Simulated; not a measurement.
Calculated with an electronic-structure code: Mn3GeC, settings compared

input.yaml:

```yaml
crystal:
  lattice:
    - [0.0, 5.462499, 0.0]
    - [5.462499, 0.0, 0.0]
    - [2.731249, 2.731249, -4.095859]
  atoms:
    - { symbol: Ge, position: [0.75, 0.25, 0.5] }
    - { symbol: Ge, position: [0.25, 0.75, 0.5] }
    - { symbol: Mn, position: [0.7, 0.2, 0.0] }
    - { symbol: Mn, position: [0.2, 0.3, 0.0] }
    - { symbol: Mn, position: [0.3, 0.8, 0.0] }
    - { symbol: Mn, position: [0.8, 0.7, 0.0] }
    - { symbol: C, position: [0.0, 0.0, 0.0] }
    - { symbol: C, position: [0.5, 0.5, 0.0] }
    - { symbol: Mn, position: [0.25, 0.25, 0.5] }
    - { symbol: Mn, position: [0.75, 0.75, 0.5] }
  symmetry: { tolerance: 0.0003 }
kpoints:
  mp_grid: { grid: [5, 5, 5], shift: [0, 0, 0] }
magnetization:
  spin_polarized: false
scf:
  occupations: { method: fermi_dirac }
hamiltonian:
  pseudopotentials: { kind: paw }
  xc: pbe
basis:
  ecutwfc: 420
output:
  forces: true
  stress: true
  eigenvalues: true
```

Launch command:

```bash
dft run input.yaml --threads 1 --pin off --max-ram 2560MiB --backend cpu --events-out ev --progress --plain --runs-dir out
```

Origin of the cell: a database entry, scaled a little.

The smearing width isn't typed, so it takes its default of 0.1 eV.

Output of this run (shortened):

```
Pseudopotentials: kind: paw
Pseudopotential: Ge, paw, valence charge 14, recommended cutoff 420 eV (normal), Ge.paw
Pseudopotential: Mn, paw, valence charge 15, recommended cutoff 420 eV (normal), Mn.paw
Pseudopotential: C, paw, valence charge 4, recommended cutoff 420 eV (normal), C.paw
Functional definition: PBE
  exchange = pbe_x(kappa = kappa, mu = beta*pi^2/3)
  correlation = pbe_c(beta = beta)
Crystal: 10 atoms, lattice volume = 122.216 Å³
Basis set: ecut = 420 eV, 2381 PW (Γ), exchange–correlation on 80×80×80 points (8 copies of the dense FFT grid, shifted against one another)
Bands: 76, of which v1, the nominal top of the filled ones, is band 63 counted from 1 (62 counted from 0)
Symmetry: 16 space group operations
Space group: I4/mcm (ITA 140), of the structure as read, at distance tolerance 1.5e-3 Å
[… 7 lines left out …]
Initial density: superposition of atomic densities (neutral atoms: chi_scale 0, normalization atom), corrected by the library's trained network
Functional: x = pbe(κ = 0.804, μ = 0.219515), c = pbe(β = 0.066725)
SCF iter   1: F=—  HF=-32484.106187 eV  Δρ=3.25e-3  dr2=4.07e-3
SCF iter   2: F=—  HF=-32484.107643 eV  Δρ=1.60e-3  dr2=1.27e-3
SCF iter   3: F=—  HF=-32484.108478 eV  Δρ=7.84e-4  dr2=2.85e-4
SCF iter   4: F=—  HF=-32484.108776 eV  Δρ=1.22e-4  dr2=1.19e-5
SCF iter   5: F=—  HF=-32484.108786 eV  Δρ=4.97e-5  dr2=1.87e-6
SCF iter   6: F=—  HF=-32484.108786 eV  Δρ=1.46e-5  dr2=1.68e-7
SCF iter   7: F=-32484.108786 eV  HF=-32484.108786 eV  Δρ=7.20e-6  dr2=2.74e-8
SCF 1 converged in 7 iterations: F = -32484.108786 eV  dr2 = 2.74e-8
SCF converged after 7 iterations
Free energy (F): -32484.108786 eV
Harris-Foulkes:  -32484.108786 eV  (|F-HF|=1.61e-8)
Internal energy: -32483.501760 eV  (E = F + TS)
E sigma→0 (E₀):  -32483.805273 eV
Entropy (-TS):   -0.607026 eV (-60.703 meV/atom)
Fermi energy:    15.056691 eV
--- Per-component energies (eV) ---
  E_band       = -1458.054422
  E_kinetic    = 2232.825715
  E_local      = -15241.948615  (includes V_loc(G=0)·N_el)
  E_nonlocal   = 2326.330099
  E_hartree    = 6385.622624
  E_xc         = -929.630490
  E_vxc        = -1122.410489  (∫ρ·V_xc dr)
  E_paw        = -12031.729520  (= ΣΔE_a)
  E_vpaw       = -2424.103162  (= ΣTr[D̂ρ^β])
  E_aug_tail   = 0.000504  (compensation charges beyond the density's cutoff)
  E_ewald      = -15224.972078
  E_smearing   = -0.607026  (= −TS)
  Σ components = -32484.108786   (vs F -32484.108786, Δ=0.00e0)
--- Forces (eV/Å), atoms counted from 1 ---
  atom   1  Ge     0.000000    -0.000000    -0.000000
  atom   2  Ge    -0.000000     0.000000     0.000000
  atom   3  Mn    -0.314440    -0.314440     0.000000
[… 2 lines left out …]
  atom   6  Mn    -0.314440     0.314440    -0.000000
  atom   7  C     -0.000000    -0.000000    -0.000000
  atom   8  C      0.000000    -0.000000    -0.000000
  atom   9  Mn    -0.000000     0.000000    -0.000000
  atom  10  Mn     0.000000     0.000000     0.000000
  max |Σ_I F_I| component: 5.55e-17 eV/Å
--- Stress (GPa, compression-positive) ---
      -21.186701      -0.000000      -0.000001
       -0.000000     -21.186701      -0.000001
       -0.000001      -0.000001     -29.506036
  P = ⅓ Tr σ = -23.9598 GPa (-239.598 kbar)
```

The same input was run again with these changes:

1. `accuracy` default → high; `kpoints.mp_grid.shift` [0, 0, 0] → [0.5, 0.5, 0.5]
2. `basis.ecutwfc` 420 → "22.0 Ry"; `kpoints.mp_grid.shift` [0, 0, 0] → [0.5, 0.5, 0.5]; `hamiltonian.xc` pbe → rpbe
3. `scf.lower_state_search` default → light; `scf.occupations.method` fermi_dirac → methfessel_paxton; `scf.occupations.width` default → 0.15; `basis.ecutwfc` 420 → "250 eV"
4. `scf.occupations.method` fermi_dirac → tetrahedron_uncorrected

| run | end | SCF iterations | P (GPa) | max force component (eV/Å) | moment (μB) | ΔE(σ→0) (meV/atom) |
| --- | --- | --- | --- | --- | --- | --- |
| base | converged | 7 | -23.96 | 0.314 | – | 0 |
| 1 | converged | 11 | -23.96 | 0.319 | – | -0.12 |
| 2 | converged | 8 | -19.97 | 0.268 | – | – |
| 3 | converged | 9 | -25.80 | 0.177 | – | 1183.71 |
| 4 | converged | 11 | -24.43 | 0.362 | – | 6.15 |

Energies are compared only where functional, datasets, charge and starting cell are the same.

Not properties of the system: run 2 (too coarse or loose: `basis.ecutwfc` = "22.0 Ry"), run 3 (too coarse or loose: `basis.ecutwfc` = "250 eV").

Caveats of the base run: no spin polarisation, so a magnetic state may lie lower; the k mesh is coarse if the cell is a metal.

Run 1: the k mesh keeps only part of the crystal's symmetry.
Run 2: forces of this functional can be a tenth off on datasets made under PBE; the cutoff lies below the datasets' advice; the k mesh keeps only part of the crystal's symmetry.
Run 3: the cutoff lies below the datasets' advice.

Time of the base run: 10 s on 1 thread of Arm Neoverse V1 (shared host), peak memory 0.47 GiB, from the program's own first density.
